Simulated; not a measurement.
Crystal: PdPt.

```
Pt Pd
1.0
     1.38340    0.79871    4.56037
    -1.38340    0.79871    4.56037
     0.00000   -1.59741    4.56037
Pt Pd
1 1
Direct
  0.50000 0.50000 0.50000
  0.00000 0.00000 0.00000
```

The cell comes from a database or a generator and needn't be the stable form of this composition.

```yaml
Program: an electronic-structure code
Task: relaxation of cell and atoms
Functional: BLYP
Potentials_or_basis: built-in PAW
Cutoff: "420 eV (not typed: the program's choice for these potentials)"
k_mesh: 11 × 11 × 11
Occupations: fermi-dirac, width 0.05 eV
Spin: no spin polarisation
```

At the start: volume 15.12 Å³/atom.

Q: How do energy, volume and symmetry change on relaxing?

A: It ends after 6 steps and the volume is 16.41 Å³/atom (+8.6 %); space group R-3m (No. 166, to 0.05 Å).

The path:
```tsv
step	energy change (eV)	largest force (eV/Å)	volume (Å³)
1	0.0000	0.0000	30.23
2	-0.0751	0.0000	34.74
3	-0.1260	0.0000	33.16
4	-0.1278	0.0000	32.78
5	-0.1278	0.0000	32.82
6	-0.1287	0.0000	32.82
```

Final structure:
```cif
data_structure
_symmetry_space_group_name_H-M 'P 1'
_symmetry_Int_Tables_number 1
_cell_length_a 4.9530
_cell_length_b 4.9530
_cell_length_c 4.9530
_cell_angle_alpha 33.418
_cell_angle_beta 33.418
_cell_angle_gamma 33.418
_cell_volume 32.82
loop_
_atom_site_label
_atom_site_type_symbol
_atom_site_fract_x
_atom_site_fract_y
_atom_site_fract_z
_atom_site_occupancy
Pt1 Pt 0.50000 0.50000 0.50000 1
Pd1 Pd 0.00000 0.00000 0.00000 1
```

Caveat: the plane-wave basis is chosen anew once the cell has moved, so the energies of steps on either side of that aren't comparable; the PAW data sets come from PBE, with cores solved anew for the run's functional, which leaves a small shift of forces and pressure.

Time and hardware: the BLYP cell relaxation behind this (2 atoms in its input) took 14 s on 2 threads of Arm Neoverse V2, with a peak memory of 0.38 GiB. The command was `dft run input.yaml --threads 2 --pin off --max-ram 5632MiB --backend cpu --events-out ev --progress --plain --runs-dir out`. The host was shared with other jobs. The program was a development build.
